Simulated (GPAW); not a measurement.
Crystal: CrWN2.

```
W Cr N
1.0
     1.42846    0.82472    5.32955
    -1.42846    0.82472    5.32955
     0.00000   -1.64944    5.32955
W Cr N
1 1 2
Direct
  0.00161 0.00161 0.00161
  0.16791 0.16791 0.16791
  0.75263 0.75263 0.75263
  0.58305 0.58305 0.58305
```

The cell comes from a database or a generator and needn't be the stable form of this composition.

Base run:

```yaml
Program: GPAW 26.7.0
Functional: LDA
Potentials_or_basis: the program's PAW data sets (release 1.2.1) made for this functional
Cutoff: 600 eV
Basis: pw
k_mesh: 9 × 9 × 9
Occupations: fermi-dirac, width 0.05 eV
Spin: collinear spin, ferromagnetic start
Starting_moments: "[0.0, 4.0, 0.0, 0.0] μB"
```

Its results: band gap on the k mesh none (metal or under the smearing width); pressure -28.9 GPa; net moment 0.70 μB per cell; site moments W +0.02; Cr +0.63; N -0.00, +0.00 μB; largest force 0.397 eV/Å.

**Question.** The run is repeated on the same cell with these changes: functional from LDA to PBEsol; potentials or basis from the program's PAW data sets (release 1.2.1) made for this functional to PAW data sets generated in the run's folder for this functional. What comes out?

**Answer.** Band gap on the k mesh none (metal or under the smearing width); pressure -15.0 GPa; net moment 1.63 μB per cell; site moments W +0.03; Cr +1.50; N -0.01, +0.00 μB; largest force 0.538 eV/Å.

Caveats: the cutoff is short for stress and forces, so pressures can be off by a GPa or more; a cell with one magnetic atom can't hold antiferromagnetic order, which such compounds often take; the pressure on the cell as given is tens of GPa (some runs); the moment fell far below its start of 4 μB, so a state of higher moment may lie lower in energy (some runs).

Not every run made on this cell is shown here.

Wall-clock times with 4 atoms in the input: PBEsol single point, 6.4 min; LDA single point, 8.1 min. They ran on one thread of Arm Neoverse V1. This isn't a like-for-like benchmark. The hosts were shared with other jobs, which can slow a run.
